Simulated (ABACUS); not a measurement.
# Sn2Pt (Fm-3m) in ABACUS: reference runs

Reference runs on Sn2Pt: the cell as given and a disturbed copy.

Program: ABACUS 3.10.1. These are calculated values, not measurements. Logs are shortened: lines on timing, memory, paths and dates and some standing lists are left out, and cuts for length are marked.

## 1. Starting point

It takes space group Fm-3m (No. 225, cubic). Conventional cell: a = 6.425 Å, b = 6.425 Å, c = 6.425 Å, α = 90.00°, β = 90.00°, γ = 90.00°. Pt (site symmetry m-3m) has 8 Sn at 2.78 Å as nearest neighbours. Sn (site symmetry -43m) is surrounded by 4 Pt at 2.78 Å.

## 2. Single point, PBE

The input, INPUT:

```
INPUT_PARAMETERS
suffix              Sn2Pt
calculation         scf
basis_type          pw
pseudo_dir          ./
symmetry            1
dft_functional      pbe
ecutwfc             84
pseudo_rcut         10
nspin               1
nbands              28
ks_solver           dav
smearing_method     fd
smearing_sigma      0.00367493
scf_thr             1e-08
scf_nmax            100
mixing_type         broyden
mixing_beta         0.7
cal_force           1
cal_stress          1
out_chg             1
out_pot             2
out_elf             1
```

The input, STRU:

```
ATOMIC_SPECIES
Pt 195.0840 Pt.upf
Sn 118.7100 Sn.upf

LATTICE_CONSTANT
1.8897261246

LATTICE_VECTORS
0.0000000000 3.2125000000 3.2125000000
3.2125000000 0.0000000000 3.2125000000
3.2125000000 3.2125000000 0.0000000000

ATOMIC_POSITIONS
Direct

Pt
0.0
1
0.0000000000 0.0000000000 0.0000000000 1 1 1

Sn
0.0
2
0.7500000000 0.7500000000 0.7500000000 1 1 1
0.2500000000 0.2500000000 0.2500000000 1 1 1
```

The input, KPT:

```
K_POINTS
0
Gamma
7 7 7 0 0 0
```

Potentials or basis: PseudoDojo NC SR 0.4.1 PBE standard, plane waves.

On the command line:

```sh
OMP_NUM_THREADS=1 mpirun -np 4 abacus > log
```

running log:

```text
ABACUS v3.10.1

               Atomic-orbital Based Ab-initio Computation at UStc

 ------------------------------------------------------------------------------------

 READING GENERAL INFORMATION
                           global_out_dir = OUT.Sn2Pt/
                           global_in_card = INPUT
                               pseudo_dir = ./
                              orbital_dir =
                                    DSIZE = 4
                                    GSIZE = 1

 READING UNITCELL INFORMATION
                                    ntype = 2
                  lattice constant (Bohr) = 1.88973
              lattice constant (Angstrom) = 1

 READING ATOM TYPE 1
                               atom label = Pt
                      L=0, number of zeta = 1
                      L=1, number of zeta = 1
                      L=2, number of zeta = 1
             number of atom for this type = 1

 READING ATOM TYPE 2
                               atom label = Sn
                      L=0, number of zeta = 1
                      L=1, number of zeta = 1
                      L=2, number of zeta = 1
             number of atom for this type = 2

                        TOTAL ATOM NUMBER = 3
DIRECT COORDINATES
    atom                   x                   y                   z     mag                  vx                  vy                  vz
taud_Pt1            0.0000000000        0.0000000000        0.0000000000  0.0000        0.0000000000        0.0000000000        0.0000000000
taud_Sn1            0.7500000000        0.7500000000        0.7500000000  0.0000        0.0000000000        0.0000000000        0.0000000000
taud_Sn2            0.2500000000        0.2500000000        0.2500000000  0.0000        0.0000000000        0.0000000000        0.0000000000

                          Volume (Bohr^3) = 447.462
                             Volume (A^3) = 66.3069

 Lattice vectors: (Cartesian coordinate: in unit of a_0)
                   +0             +3.2125             +3.2125
              +3.2125                  +0             +3.2125
              +3.2125             +3.2125                  +0
 Reciprocal vectors: (Cartesian coordinate: in unit of 2 pi/a_0)
            -0.155642           +0.155642           +0.155642
            +0.155642           -0.155642           +0.155642
            +0.155642           +0.155642           -0.155642
 The esolver type has been set to : ksdft_pw

                PAO radial cut off (Bohr) = 10

 Read in pseudopotential file is Pt.upf
                     pseudopotential type = NC
          exchange-correlation functional = PBE
                 nonlocal core correction = 1
                        valence electrons = 18
                                     lmax = 3
                           number of zeta = 4
                     number of projectors = 8
                           L of projector = 0
                           L of projector = 0
                           L of projector = 1
                           L of projector = 1
                           L of projector = 2
                           L of projector = 2
                           L of projector = 3
                           L of projector = 3
                PAO radial cut off (Bohr) = 10

 Read in pseudopotential file is Sn.upf
                     pseudopotential type = NC
          exchange-correlation functional = PBE
                 nonlocal core correction = 1
                        valence electrons = 14
                                     lmax = 2
                           number of zeta = 3
                     number of projectors = 6
                           L of projector = 0
                           L of projector = 0
                           L of projector = 1
                           L of projector = 1
                           L of projector = 2
                           L of projector = 2
     initial pseudo atomic orbital number = 28

 SETUP THE ELECTRONS NUMBER
            electron number of element Pt = 18
      total electron number of element Pt = 18
            electron number of element Sn = 14
      total electron number of element Sn = 28
            AUTOSET number of electrons:  = 46
                           occupied bands = 23
                                   NBANDS = 28
                                   NLOCAL = 27

%%%%%%%%%%%%%%%%%%%%%%%%%%%%%%%%%%%%%%%%%%%%%%%%%%%%%%%%%%%%%%%%%%%%%%%%%%%%%%%%%%%%%%%%%%%%%%%%%%%%%%%%%%
 Warning: the number of valence electrons in pseudopotential > 10 for Pt: [Xe] 4f14 5d9 6s1
 Warning: the number of valence electrons in pseudopotential > 4 for Sn: [Kr] 4d10 5s2 5p2
 Pseudopotentials with additional electrons can yield (more) accurate outcomes, but may be less efficient.
 If you're confident that your chosen pseudopotential is appropriate, you can safely ignore this warning.
%%%%%%%%%%%%%%%%%%%%%%%%%%%%%%%%%%%%%%%%%%%%%%%%%%%%%%%%%%%%%%%%%%%%%%%%%%%%%%%%%%%%%%%%%%%%%%%%%%%%%%%%%%

 SETUP THE PLANE WAVE BASIS
 energy cutoff for charge/potential (unit:Ry) = 336
            fft grid for charge/potential = [ 54, 54, 54 ]
                        fft grid division = [ 1, 1, 1 ]
        big fft grid for charge/potential = [ 54, 54, 54 ]
                                     nbxx = 40824
                                     nrxx = 40824

 SETUP PLANE WAVES FOR CHARGE/POTENTIAL
                    number of plane waves = 46367
                         number of sticks = 1711

 PARALLEL PW FOR CHARGE/POTENTIAL
     PROC   COLUMNS(POT)             PW
        1            427          11591
        2            428          11592
        3            428          11592
        4            428          11592
 --------------- sum -------------------
        4           1711          46367
                            number of |g| = 418
                                  max |g| = 30.329
                                  min |g| = 0.0726733

----------- Double Check Mixing Parameters Begin ------------
mixing_type: broyden
mixing_beta: 0.7
mixing_gg0: 1
mixing_gg0_min: 0.1
mixing_ndim: 8
----------- Double Check Mixing Parameters End ------------

 LATTICE VECTORS: (CARTESIAN COORDINATE: IN UNIT OF A0)
                   +0             +3.2125             +3.2125
              +3.2125                  +0             +3.2125
              +3.2125             +3.2125                  +0
                       right hand lattice = 1
                                   NORM_A = 4.54316
                                   NORM_B = 4.54316
                                   NORM_C = 4.54316
                           ALPHA (DEGREE) = 60
                           BETA  (DEGREE) = 60
                           GAMMA (DEGREE) = 60

 The lattice vectors have been changed (STRU_SIMPLE.cif)

(for optimal symmetric configuration:)
                             BRAVAIS TYPE = 3
                     BRAVAIS LATTICE NAME = 03. Cubic F (face-centered)
                                    ibrav = 3
                                    IBRAV = 3
                                  BRAVAIS = FACE CENTERED CUBIC
                       LATTICE CONSTANT A = 6.425
Original cell was already a primitive cell.
                        ROTATION MATRICES = 48
              PURE POINT GROUP OPERATIONS = 48
                   SPACE GROUP OPERATIONS = 48
                              POINT GROUP = O_h
               POINT GROUP IN SPACE GROUP = O_h

 SETUP K-POINTS
                                    nspin = 1
                   Input type of k points = Monkhorst-Pack(Gamma)
                                   nkstot = 343
                       right hand lattice = 1
(for reciprocal lattice: )
                             BRAVAIS TYPE = 2
                     BRAVAIS LATTICE NAME = 02. Cubic I (body-centered)
                                    ibrav = 2
                       right hand lattice = 1
(for k-lattice: )
                             BRAVAIS TYPE = 2
                     BRAVAIS LATTICE NAME = 02. Cubic I (body-centered)
                                    ibrav = 2
                       right hand lattice = 1
                        ROTATION MATRICES = 48
                               nkstot_ibz = 20
K-POINTS REDUCTION ACCORDING TO SYMMETRY
     IBZ    DIRECT_X    DIRECT_Y    DIRECT_Z  WEIGHT  ibz2bz
       1  0.00000000  0.00000000  0.00000000  0.0029       0
       2  0.14285714  0.14285714  0.14285714  0.0233       1
       3  0.28571429  0.28571429  0.28571429  0.0233       2
       4  0.42857143  0.42857143  0.42857143  0.0233       3
       5  0.14285714  0.14285714  0.00000000  0.0175       8
       6  0.28571429  0.14285714  0.28571429  0.0700       9
[... 12 lines left out ...]
      19 -0.42857143  0.42857143  0.14285714  0.0700      74
      20 -0.28571429  0.42857143  0.28571429  0.0700      75

                               nkstot now = 20
[... K-POINTS DIRECT COORDINATES: 20 rows ...]

           k-point number in this process = 20
       minimum distributed K point number = 20
[... stars of the k points ...]

[... K-POINTS CARTESIAN COORDINATES: 20 rows ...]

[... K-POINTS DIRECT COORDINATES: 20 rows ...]

 SETUP PLANE WAVES FOR WAVE FUNCTIONS
     energy cutoff for wavefunc (unit:Ry) = 84
              fft grid for wave functions = [ 54, 54, 54 ]
                    number of plane waves = 7391
                         number of sticks = 499

 PARALLEL PW FOR WAVE FUNCTIONS
     PROC   COLUMNS(POT)             PW
        1            125           1849
        2            125           1849
        3            124           1845
        4            125           1848
 --------------- sum -------------------
        4            499           7391

 SETUP NONLOCAL PSEUDOPOTENTIALS IN PLANE WAVE BASIS
 Pt non-local projectors:
 projector 1 L=0
 projector 2 L=0
 projector 3 L=1
 projector 4 L=1
 projector 5 L=2
 projector 6 L=2
 projector 7 L=3
 projector 8 L=3
 Sn non-local projectors:
 projector 1 L=0
 projector 2 L=0
 projector 3 L=1
 projector 4 L=1
 projector 5 L=2
 projector 6 L=2
      TOTAL NUMBER OF NONLOCAL PROJECTORS = 68

 Init Non-Local PseudoPotential table :
 Init Non-Local-Pseudopotential done.

                                     npwx = 1471

 Make real space PAO into reciprocal space.
       max mesh points in Pseudopotential = 1001
     dq(describe PAO in reciprocal space) = 0.01
                                    max q = 1104

 number of pseudo atomic orbitals for Pt is 4
WARNING: norm of atomic wavefunction # 3 of atomic type Pt is 0.999998, renormalized
WARNING: norm of atomic wavefunction # 4 of atomic type Pt is 0.999941, renormalized

 number of pseudo atomic orbitals for Sn is 3
WARNING: norm of atomic wavefunction # 2 of atomic type Sn is 0.999999, renormalized
WARNING: norm of atomic wavefunction # 3 of atomic type Sn is 0.999616, renormalized

 -------------------------------------------
 SELF-CONSISTENT
 -------------------------------------------
                                 init_chg = atomic

 PW ALGORITHM --------------- ION=   1  ELEC=   1--------------------------------
 Notice: Threshold on eigenvalues was too large.
 hsover_error=0.46 > DRHO=0.101401
 Origin diag ethr = 0.01
 New diag ethr = 0.000220437

 Density error is 0.103261457604
                          Error Threshold = 0.00022043706692
----------------------------------------------------------
     Energy           Rydberg                 eV
----------------------------------------------------------
 E_KohnSham     -576.4742539455      -7843.3346039583
 E_Harris       -580.3040484992      -7895.4416320577
 E_Fermi        1.1134187806         15.1488396761
----------------------------------------------------------
[... 75 lines left out ...]
 Density error is 1.65636273113e-10
                          Error Threshold = 2.39889230286e-11
----------------------------------------------------------
     Energy           Rydberg                 eV
----------------------------------------------------------
 E_KohnSham     -576.5050307313      -7843.7533436102
 E_KS(sigma->0) -576.5047047161      -7843.7489079466
 E_Harris       -576.5050653704      -7843.7538148997
 E_band         -25.8244774206       -351.3600407920
 E_one_elec     -195.6916660873      -2662.5217099011
 E_Hartree      127.2921317147       1731.8983018864
 E_xc           -135.9686515497      -1849.9484104524
 E_Ewald        -372.1361927786      -5063.1726538159
 E_entropy(-TS) -0.0006520303        -0.0088713271
 E_descf        0.0000000000         0.0000000000
 E_exx          0.0000000000         0.0000000000
 E_Fermi        1.1039775159         15.0203846804
----------------------------------------------------------

 charge density convergence is achieved
 final etot is -7843.7533436 eV
 EFERMI = 15.02038468 eV
The vacuum level is 12.895703383 eV

 STATE ENERGY(eV) AND OCCUPATIONS    NSPIN == 1
 1/20 kpoint (Cartesian) = 0.0000 0.0000 0.0000 (1458 pws)
       1       -84.1414     0.00583090
       2       -38.3080     0.00583090
       3       -38.3080     0.00583090
       4       -38.3080     0.00583090
       5       -7.05415     0.00583090
       6       -7.05415     0.00583090
[... 170 lines left out ...]
      27        18.6803    2.27267e-33
      28        19.0030    3.57859e-36

[... levels at 14 further k points ...]

------------------------------------------------------------------------------------------
 TOTAL-FORCE (eV/Angstrom)
------------------------------------------------------------------------------------------
                       Pt1         0.0000000000         0.0000000000         0.0000000000
                       Sn1         0.0000000000         0.0000000000         0.0000000000
                       Sn2         0.0000000000         0.0000000000         0.0000000000
------------------------------------------------------------------------------------------

----------------------------------------------------------------
 TOTAL-STRESS (KBAR)
----------------------------------------------------------------
        67.5230652287        -0.0000000000         0.0000000000
        -0.0000000000        67.5230652287         0.0000000000
        -0.0000000000         0.0000000000        67.5230652287
----------------------------------------------------------------
 TOTAL-PRESSURE: 67.523065 KBAR

 --------------------------------------------
 !FINAL_ETOT_IS -7843.7533436102003179 eV
 --------------------------------------------
```

Wall time 27 s (4 MPI ranks of Intel Xeon Platinum 8259CL at 2.50GHz (Skylake/Cascade Lake), shared host); peak memory 0.36 GiB.

What came out:

| Property | Result |
| --- | --- |
| Free energy | -7843.7533 eV |
| Pressure | 6.8 GPa |
| Band gap on the k mesh | none (metal or under the smearing width) |

The run has no spin-orbit coupling, so splittings on Pt are missing.

## 3. Single point, PBE (atoms moved at random, drawn with an rms of 0.05 Å)

Changes to INPUT since step 2:

```diff
@@ -20,4 +20,2 @@
 cal_stress          1
-out_chg             1
-out_pot             2
-out_elf             1
+kpar                4
```

The input, STRU:

```
ATOMIC_SPECIES
Pt 195.0840 Pt.upf
Sn 118.7100 Sn.upf

LATTICE_CONSTANT
1.8897261246

LATTICE_VECTORS
0.0000000000 3.2125000000 3.2125000000
3.2125000000 0.0000000000 3.2125000000
3.2125000000 3.2125000000 0.0000000000

ATOMIC_POSITIONS
Direct

Pt
0.0
1
0.0039900000 -0.0022060000 -0.0079200000 1 1 1

Sn
0.0
2
0.7475320000 0.7448380000 0.7577600000 1 1 1
0.2481100000 0.2405270000 0.2606570000 1 1 1
```

KPT is that of step 2.

Potentials or basis: PseudoDojo NC SR 0.4.1 PBE standard, plane waves.

On the command line:

```sh
OMP_NUM_THREADS=1 mpirun -np 4 abacus > log
```

It took 3.2 min on 4 MPI ranks of Intel Xeon Platinum 8259CL at 2.50GHz (Skylake/Cascade Lake), shared host; peak memory 1 GiB.

It converged, with:

| Item | Value |
| --- | --- |
| Free energy | -7843.7361 eV |
| Pressure | 6.9 GPa |
| Largest force | 0.526 eV/Å |
| Band gap on the k mesh | none (metal or under the smearing width) |

Forces on the atoms (eV/Å):
```
Pt   0.324  0.289 -0.297
Sn  -0.166 -0.069  0.070
Sn  -0.158 -0.220  0.227
```

Stress tensor (GPa, compression positive):
```
 6.91  0.34 -0.33
 0.34  6.92 -0.03
-0.33 -0.03  6.91
```

Levels at points of the mesh, in eV from the Fermi level:
```tsv
k point	band 21	band 22	band 23	band 24	band 25	band 26
(0.00, 0.00, 0.00)	-2.95	2.31	2.33	2.34	2.66	2.67
```

Spin-orbit coupling is left out, which matters for the levels of Pt.
